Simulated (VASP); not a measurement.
Set up this calculation in VASP 6.6.1, as the native input.

```
Task                   : single point
Functional             : r2SCAN
Dispersion             : D3(BJ)
Potentials or basis    : VASP PAW PBE potentials, release 64 (S, Hf_pv)
Cutoff                 : 520 eV
k mesh                 : 9 × 9 × 1
Occupations            : gaussian, width 0.05 eV
Spin                   : no spin polarisation
Dipole correction      : yes
Further INCAR settings : ALGO = Normal; EDIFF = 1e-06; NBANDS = 31
```

HfS2, a slab with vacuum:

```
S Hf
1.0
     3.61833    0.00000    0.00000
    -1.80917    3.13357    0.00000
     0.00000    0.00000   23.32116
S Hf
4 2
Direct
  0.66667 0.33333 0.19296
  0.33333 0.66667 0.31758
  0.66667 0.83333 0.45632
  0.33333 0.16667 0.58094
  0.00000 0.00000 0.25535
  0.00000 0.50000 0.51854
```

One way to write it, as run:

POSCAR

```
HfS2
1.0
    3.6183310015      0.0000000000      0.0000000000
   -1.8091655007      3.1335665666      0.0000000000
    0.0000000000      0.0000000000     23.3211620379
S Hf
4 2
Direct
    0.6666666667      0.3333333334      0.1929577948
    0.3333333333      0.6666666667      0.3175763014
    0.6666666667      0.8333333334      0.4563193777
    0.3333333333      1.1666666667      0.5809368000
    0.0000000000      0.0000000000      0.2553517570
    0.0000000000      0.5000000000      0.5185438562
```

INCAR.step1

```
SYSTEM = HfS2
PREC = Accurate
ENCUT = 520
ISMEAR = 0
SIGMA = 0.05
LREAL = .FALSE.
LASPH = .TRUE.
NELM = 100
LDIPOL = .TRUE.
IDIPOL = 3
DIPOL = 0.5 0.5 0.387
NBANDS = 31
GGA = PE
ALGO = Normal
EDIFF = 1E-4
LWAVE = .TRUE.
LCHARG = .FALSE.
```

INCAR.step2

```
SYSTEM = HfS2
PREC = Accurate
ENCUT = 520
EDIFF = 1E-6
ISMEAR = 0
SIGMA = 0.05
LREAL = .FALSE.
LASPH = .TRUE.
NELM = 100
ALGO = Normal
ISIF = 2
LWAVE = .FALSE.
LCHARG = .FALSE.
LDIPOL = .TRUE.
IDIPOL = 3
DIPOL = 0.5 0.5 0.387
METAGGA = R2SCAN
LMIXTAU = .TRUE.
IVDW = 12
VDW_S6 = 1.0
VDW_S8 = 0.78981345
VDW_A1 = 0.49484001
VDW_A2 = 5.73083694
NBANDS = 31
ISTART = 1
```

KPOINTS

```
Automatic mesh
0
G
  9 9 1
  0 0 0
```

Potentials or basis: VASP PAW PBE potentials, release 64 (S, Hf_pv).

Run with:

```bash
$ cat potpaw_PBE.64/S/POTCAR potpaw_PBE.64/Hf_pv/POTCAR > POTCAR
$ cp INCAR.step1 INCAR
$ mpirun -np 1 vasp_std > vasp.out
$ cp INCAR.step2 INCAR
$ mpirun -np 1 vasp_std > vasp.out
```

It gave:

```yaml
Largest_force: 0.278 eV/Å
Band_gap_on_the_k_mesh: 1.47 eV, indirect (least direct gap 2.31 eV)
Dispersion_energy_per_atom: -0.120 eV
```

Caveat: the PAW data sets were made with another functional, which shifts forces and pressure a little; spin-orbit coupling is left out, which moves the levels of the heavy elements.

Wall time 14 min on 1 thread of AMD EPYC 9R45 96-Core Processor (Zen 5) (shared host), peak memory 0.48 GiB.
